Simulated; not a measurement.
Crystal: YbNi2.

```
CELL_PARAMETERS angstrom
0.00000 3.54950 3.54950
3.54950 0.00000 3.54950
3.54950 3.54950 0.00000
ATOMIC_POSITIONS crystal
Yb 0.75000 0.75000 0.75000
Yb 0.50000 0.50000 0.50000
Ni 0.12500 0.62500 0.12500
Ni 0.12500 0.12500 0.62500
Ni 0.62500 0.12500 0.12500
Ni 0.12500 0.12500 0.12500
```

```yaml
Program: an electronic-structure code
Task: relaxation of cell and atoms
Functional: PBEsol
Dispersion: D3(BJ)
Potentials_or_basis: built-in PAW
Cutoff: "420 eV (not typed: the program's choice for these potentials)"
k_mesh: 7 × 7 × 7
Occupations: fermi-dirac, width 0.05 eV
Spin: collinear spin, ferromagnetic start
Starting_moments: "[1.0, 1.0, 1.0, 1.0, 1.0, 1.0] μB"
```

At the start: volume 14.91 Å³/atom.

Task: Where does the relaxation end?

Result: It ends after 5 steps and the volume is 13.70 Å³/atom (-8.1 %); space group Fd-3m (No. 227, to 0.05 Å); moment 0.00 μB per cell.

Step by step:
```csv
step,energy change (eV),largest force (eV/Å),volume (Å³)
1,0.0000,0.0000,89.44
2,-0.2407,0.0000,82.42
3,-0.2410,0.0000,82.16
4,-0.2410,0.0000,82.20
5,-0.2389,0.0000,82.20
```

Final structure:
```xyz
6
Lattice="0.0000 3.4510 3.4510 3.4510 0.0000 3.4510 3.4510 3.4510 0.0000" Properties=species:S:1:pos:R:3 pbc="T T T"
Yb    5.1766    5.1766    5.1766
Yb    3.4510    3.4510    3.4510
Ni    2.5883    0.8628    2.5883
Ni    2.5883    2.5883    0.8628
Ni    0.8628    2.5883    2.5883
Ni    0.8628    0.8628    0.8628
```

Caveat: the plane-wave basis is chosen anew once the cell has moved, so the energies of steps on either side of that aren't comparable; without U or exact exchange the f levels are misplaced, which can close gaps and shift moments and volumes; the PAW data sets come from PBE, with cores solved anew for the run's functional, which leaves a small shift of forces and pressure; the starting moments weren't kept.

Time and hardware: the PBEsol+D3(BJ) cell relaxation behind this (6 atoms in its input) took 64 s of wall time on 2 threads of Intel Xeon at 2.8 GHz (Skylake/Cascade Lake), with a peak memory of 0.65 GiB. The command was `dft run input.yaml --threads 2 --pin off --max-ram 5120MiB --backend cpu --events-out ev --progress --plain --runs-dir out`. The host was shared, and the program was a development build.
